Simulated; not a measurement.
# TiSi: the effect of functional

TiSi:

```
Ti Si
1.0
     3.87346    0.00000    0.00000
     0.00000    1.84213    2.18144
     0.00000   -1.84213    2.18144
Ti Si
1 1
Direct
  0.00000 0.04484 0.04484
  0.50000 0.55666 0.55666
```

The cell comes from a database or a generator and needn't be the stable form of this composition.

The cell isn't the ideal one: volume scaled by 1.06.

Alike in all runs:

| Property | Result |
| --- | --- |
| Program | unnamed code |
| Task | single point |
| Potentials or basis | built-in PAW |
| k mesh | 7 × 10 × 10 |
| Occupations | fermi-dirac, width 0.05 eV |
| Spin | no spin polarisation |

**Question.** One run gave: pressure -9.0 GPa; largest force 0.03 eV/Å. Which functional did it use?
A. r2SCAN
B. LDA
C. PBEsol

**Answer.** A.

| functional | cutoff | pressure (GPa) | largest force (eV/Å) |
| --- | --- | --- | --- |
| LDA | 420 eV (not typed: the program's choice for these potentials) | -14.2 | 0.02 |
| PBEsol | 420 eV (not typed: the program's choice for these potentials) | -11.1 | 0.02 |
| r2SCAN | 500 eV (not typed: the program's choice for these potentials) | -9.0 | 0.03 |

Caveats: the PAW data sets come from PBE, with cores solved anew for the run's functional, which leaves a small shift of forces and pressure.

Runs at the PBE level aren't shown here.

Wall time of the runs with 2 atoms in the input: PBEsol single point, 5.8 s; LDA single point, 6.2 s; r2SCAN single point, 14 s. They ran on 2 threads of Intel Xeon at 2.5 GHz (Skylake/Cascade Lake). Each time covers all that its run computed. The hosts were shared with other jobs. The program was a development build.
